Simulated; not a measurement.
How much do the gradients of BaNb2V2O11 depend on the method?

Cell: a computed structure from the Materials Project (it need not be an observed phase), taken as it stands.

Space group R-3m:H (No. 166); a = 5.6570, c = 28.9125 Å, γ = 120.00°.

| site | Wyckoff | site symmetry | x | y | z |
| --- | --- | --- | --- | --- | --- |
| Ba | 3a | -3m | 0.0000 | 0.0000 | 0.0000 |
| Nb | 6c | 3m | 0.0000 | 0.0000 | 0.8689 |
| V | 6c | 3m | 0.0000 | 0.0000 | 0.6000 |
| O6 | 9d | .2/m | 0.3333 | 0.1667 | 0.1667 |
| O9 | 18h | .m | 0.1723 | 0.3447 | 0.5824 |
| O15 | 6c | 3m | 0.0000 | 0.0000 | 0.6581 |

One atom of each set is listed; the run and its k-mesh use a cell of 16 atoms with edges of 10.18, 10.18, 10.18 Å.

First run. Method: Kohn–Sham DFT, PBE, plane waves and PAW, scalar-relativistic, 420 eV cutoff, Γ-centred 5×5×5 k-points, Fermi–Dirac smearing 0.02 eV.

```csv
site,V_zz (10²¹ V/m²),η
Ba,-12.67,0.00
Nb,-0.67,0.00
V,0.47,0.00
O6,1.64,0.48
O9,3.52,0.15
O15,0.21,0.00
```

Second run. The same atoms and settings, except that the functional is r2SCAN and the cutoff is 500 eV.

Task: What does the second run give?

Result: 

| site | V_zz | η | change of V_zz |
| --- | --- | --- | --- |
| Ba | -13.15 | 0.00 | -0.48 |
| Nb | -0.69 | 0.00 | -0.02 |
| V | 0.60 | 0.00 | +0.13 |
| O6 | 1.90 | 0.39 | +0.26 |
| O9 | 3.79 | 0.15 | +0.27 |
| O15 | 0.71 | 0.00 | +0.50 |

The largest change of V_zz is on O15, from 0.21 to 0.71. In per cent, |V_zz| changes by +4 on Ba, +3 on Nb, +8 to +16 on O (all sites that start above 0.5).

Without spin–orbit coupling (the program notes it for Ba and Nb) the gradients can shift by some per cent, and by up to a factor of two, as the program warns.
For the first run: At this cell the principal stresses reach 5 GPa in size with PBE, which can matter for small gradients. The largest force is 1.1 eV/Å, so the atoms aren't at the calculated equilibrium and relaxing them would move these values.
For the second run: At this cell the r2SCAN pressure is -8 GPa, so with r2SCAN the cell would shrink if it were relaxed. The entry's cell may itself be off. The largest force is 1.6 eV/Å, so the atoms aren't at the calculated equilibrium and relaxing them would move these values.

Of two timed runs behind this (inputs of 16 atoms), the shorter needed 23 s of wall time and the longer 36 s, on one thread of AMD EPYC 9R45 (Zen 5). Launch command: `dft run input.yaml --threads 1 --pin off --max-ram 2560MiB --backend cpu --events-out ev --progress --plain --runs-dir out`. The hosts were shared with other jobs. The program was a development build.
